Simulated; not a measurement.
Crystal: ZrO2.

```
Zr O
1.0
     5.26000    0.00000    0.00000
     0.00000    5.06800    0.00000
     0.00000    0.00000    5.07700
Zr O
4 8
Direct
  0.53000 0.73300 0.25000
  0.47000 0.26700 0.75000
  0.03000 0.26700 0.25000
  0.97000 0.73300 0.75000
  0.72900 0.46300 0.50000
  0.27100 0.53700 0.00000
  0.22900 0.53700 0.50000
  0.77100 0.46300 0.00000
  0.86100 0.93200 0.39400
  0.13900 0.06800 0.89400
  0.36100 0.06800 0.39400
  0.63900 0.93200 0.89400
```

Measurements of this composition are mostly on another form, of space group No. 14.

* Program: an electronic-structure code
* Task: relaxation of cell and atoms
* Functional: PBEsol
* Dispersion: D3(BJ)
* Potentials or basis: built-in PAW
* Cutoff: 420 eV (not typed: the program's choice for these potentials)
* k mesh: 5 × 5 × 5
* Occupations: fermi-dirac, width 0.05 eV
* Spin: no spin polarisation

At the start: volume 11.28 Å³/atom.

Where does the relaxation end?

It ends after 9 steps and the volume is 11.03 Å³/atom (-2.2 %); space group Pca2_1 (No. 29, to 0.05 Å).

The path:
```csv
step,energy change (eV),largest force (eV/Å),volume (Å³)
1,0.0000,0.2141,135.34
2,-0.0594,0.1378,132.33
3,-0.0633,0.0902,132.66
4,-0.0649,0.2584,132.45
5,-0.0703,0.0309,132.52
6,-0.0710,0.0035,132.45
7,-0.0590,0.0037,132.45
8,-0.0595,0.0012,132.35
9,-0.0591,0.0012,132.35
```

Final structure:
```
Zr O
1.0
     5.22889    0.00000    0.00000
     0.00000    5.02393    0.00000
     0.00000    0.00000    5.03812
Zr O
4 8
Cartesian
  2.7803 3.6776 1.2827
  2.4486 1.3463 3.8017
  0.1659 1.3463 1.2827
  5.0630 3.6776 3.8017
  3.8437 2.3078 2.5287
  1.3852 2.7161 0.0096
  1.2292 2.7161 2.5287
  3.9997 2.3078 0.0096
  4.5496 4.6533 1.9522
  0.6793 0.3706 4.4713
  1.9351 0.3706 1.9522
  3.2938 4.6533 4.4713
```

Caveat: the plane-wave basis is chosen anew once the cell has moved, so the energies of steps on either side of that aren't comparable; the pressure holds a Pulay correction of +0.8 GPa for the finite cutoff; the PAW data sets come from PBE, with cores solved anew for the run's functional, which leaves a small shift of forces and pressure.

Timing: the PBEsol+D3(BJ) cell relaxation behind this (12 atoms in its input) took 62 s on 4 threads of Arm Neoverse V1, with a peak memory of 0.57 GiB. Command: `dft run input.yaml --threads 4 --pin off --max-ram 11264MiB --backend cpu --events-out ev --progress --plain --runs-dir out`. The host was shared with other jobs. The program was a development build.
